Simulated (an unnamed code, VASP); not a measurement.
## KCl: VASP beside the unnamed code

```xyz
4
Lattice="5.3917 0.0000 0.0000 -2.6958 4.6693 0.0000 0.0000 0.0000 6.3209" Properties=species:S:1:pos:R:3 pbc="T T T"
K     2.6958    1.5564    5.9258
K     0.0000    3.1129    2.7653
Cl    2.6958    1.5564    2.7655
Cl    0.0000    3.1129   -0.3950
```

Alike in both runs: functional PBE; k mesh 6 × 6 × 4; occupations gaussian, width 0.02 eV; no spin polarisation.

The unnamed code relaxed the structure, and its values are those at the end. VASP's run is a single point on that final structure, the one shown.

|  | VASP | unnamed code |
| --- | --- | --- |
| version | VASP 6.6.1 | unnamed code |
| potentials or method | VASP PAW PBE potentials, release 64 (K_sv, Cl) | scalar-relativistic, plane waves, PAW |
| plane-wave cutoff (eV) | 520 | 420 |
| valence electrons in the cell | 32 | 32 |

```tsv
	VASP	unnamed code	unnamed code less VASP
gap on the k mesh at the Fermi level (eV)	4.71	4.71	+0.002
least direct gap on the mesh (eV)	4.71	4.71	+0.002
pressure (GPa)	0.0	0.0	-0.01
```

A k mesh can miss the band edges.

Time and hardware:

|  | VASP | unnamed code |
| --- | --- | --- |
| wall time | not given | 86 s |
| run on | 1 core | 1 thread |
| processor | AMD EPYC 9R45 (Zen 5) | AMD EPYC 7R43 (Zen 3) |
| launch command | `mpirun -np 1 vasp_std > vasp.out` | `dft run input.yaml --threads 1 --pin off --max-ram 2560MiB --backend cpu --events-out ev --progress --plain --runs-dir out` |

Each time is that of a single run on a host shared with other jobs, which can slow it. The unnamed code's time covers its whole relaxation, of 14 steps. The unnamed code was a development build. These times show the scale of the cost.
